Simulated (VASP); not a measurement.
Wanted: the native input for a VASP 6.6.1 run.

```yaml
Task: single point
Functional: PBEsol
Potentials_or_basis: VASP PAW PBE potentials, release 64 (Ca_sv, S)
Cutoff: 520 eV
k_mesh: 8 × 8 × 8
Occupations: gaussian, width 0.05 eV
Spin: no spin polarisation
Dipole_correction: no
Further_INCAR_settings: ALGO = Normal; EDIFF = 1e-06; NBANDS = 15
```

The structure of CaS lies in POSCAR:

```
CaS
1.0
    0.0000000000      2.7008500000      2.8430000000
    2.7008500000      0.0000000000      2.8430000000
    2.7008500000      2.7008500000      0.0000000000
Ca S
1 1
Direct
    0.0000000000      0.0000000000      0.0000000000
    0.5000000000      0.5000000000      0.5000000000
```

The cell isn't the ideal one: strain -0.050 along x and y, +0.000 along z, atoms carried along.

One way to write it, as run:

INCAR

```
SYSTEM = CaS
PREC = Accurate ; ENCUT = 520
EDIFF = 1E-6 ; ISMEAR = 0
SIGMA = 0.05 ; LREAL = .False.
LASPH = .True. ; NELM = 100
ALGO = Normal ; ISIF = 2
LWAVE = .False. ; LCHARG = .False.
GGA = PS ; NBANDS = 15
```

KPOINTS

```
Automatic mesh
0
Gamma
  8 8 8
  0 0 0
```

Potentials or basis: VASP PAW PBE potentials, release 64 (Ca_sv, S).

The run is started by

```console
$ cat potpaw_PBE.64/Ca_sv/POTCAR potpaw_PBE.64/S/POTCAR > POTCAR
$ mpirun -np 1 vasp_std > vasp.out
```

It gave:

```yaml
Pressure: 6.1 GPa
Band_gap_on_the_k_mesh: 1.90 eV, indirect (least direct gap 2.71 eV)
```

Caveat: the PAW data sets were made with another functional, which shifts forces and pressure a little.

Run time: 30 s on 1 thread of Intel(R) Xeon(R) Platinum 8259CL CPU @ 2.50GHz (Skylake/Cascade Lake), on a shared host, peak memory 0.18 GiB.
